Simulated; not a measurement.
A sound run on MnCuO2 (C2/m), no spin polarisation (DFT, LDA, PAW with the program's default frozen-core files, scalar-relativistic):

```yaml
crystal:
  lattice:
    - [2.765, -1.442, 0.0]
    - [2.765, 1.442, 0.0]
    - [-1.4867050749, 0.0, 5.7075486875]
  atoms:
    - { symbol: Mn, position: [0.0, 0.0, 0.0] }
    - { symbol: Cu, position: [0.5, 0.5, 0.5] }
    - { symbol: O, position: [0.416, 0.416, 0.143] }
    - { symbol: O, position: [0.584, 0.584, 0.857] }
kpoints:
  mp_grid: { grid: [11, 11, 5] }
scf:
  occupations: { method: fermi_dirac, width: 0.05 }
  lower_state_search: "off"
hamiltonian:
  xc: lda
  pseudopotentials: { kind: paw }
output:
  forces: true
  stress: true
  eigenvalues: true
```

It converged in 10 iterations. The run has no spin polarisation. Pressure -6.07 GPa.

A copy of this input with one fault was run (output keys and an iteration cap apart), and the program printed:

```
Error: YAML parse error: error: line 18 column 7: hamiltonian.xc: unknown variant `pbe96`, expected one of `lda`, `lda-pw`, `pw92`, `pbe`, `pbesol`, `rpbe`, `revpbe`, `blyp`, `pbe0`, `revpbe0`, `b3lyp`, `b3lyp5`, `hse06`, `wpbeh`, `hiss`, `lc_wpbe`, `cam_b3lyp`, `hf`, `r2scan`, `r2scanh`, `r2scan0`, `r2scan50`
  --> <input>:18:7
   |
16 |   max_iter: 60
17 | hamiltonian:
18 |   xc: pbe96
   |       ^ hamiltonian.xc: unknown variant `pbe96`, expected one of `lda`, `lda-pw`, `pw92`, `pbe`, `pbesol`, `rpbe`, `revpbe`, `blyp`, `pbe0`, `revpbe0`, `b3lyp`, `b3lyp5`, `hse06`, `wpbeh`, `hiss`, `lc_wpbe`, `cam_b3lyp`, `hf`, `r2scan`, `r2scanh`, `r2scan0`, `r2scan50`
19 |   pseudopotentials: { kind: paw }
20 | output:
   |
```

Q: What kind of fault is it?

A: It is an unknown functional:
```diff
+  max_iter: 60
-  xc: lda
+  xc: pbe96
```
